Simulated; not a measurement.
The system is SbAs.

```
Sb As
1.0
     2.03271    1.17359    3.71659
    -2.03271    1.17359    3.71659
     0.00000   -2.34718    3.71659
Sb As
1 1
Direct
  0.77090 0.77090 0.77090
  0.22910 0.22910 0.22910
```

The cell is a database's computed one.

Base run:

| Property | Result |
| --- | --- |
| Program | unnamed code |
| Functional | PBE |
| Potentials or basis | built-in PAW earlier set |
| Cutoff | 550 eV (not typed: the program's choice for these potentials) |
| k mesh | 8 × 8 × 8 |
| Occupations | fermi-dirac, width 0.05 eV |
| Spin | no spin polarisation |

Its results: band gap on the k mesh none (metal or under the smearing width); pressure 1.1 GPa; largest force 0.163 eV/Å.

Task: The run is repeated on the same cell with these changes: potentials or basis from built-in PAW earlier set to built-in PAW; cutoff from 550 eV (not typed: the program's choice for these potentials) to 420 eV (not typed: the program's choice for these potentials); k mesh from 8 × 8 × 8 to 4 × 4 × 4; valence electrons from 36 to 30. What comes out?

Result: Band gap on the k mesh 0.23 eV, direct; pressure 0.8 GPa; largest force 0.068 eV/Å.

Caveats: some runs use coarse meshes; spin-orbit coupling is left out, which moves the levels of the heavy elements.

A k mesh can miss the band edges.

Wall time of the runs with 2 atoms in the input: PBE single point, 0.74 s; PBE band structure, 8.7 s. They ran on 2 threads of Intel Xeon at 2.6 GHz (Ice Lake). The times give a sense of scale, and aren't a controlled comparison. The hosts were shared, so the times are rough. The program was a development build.
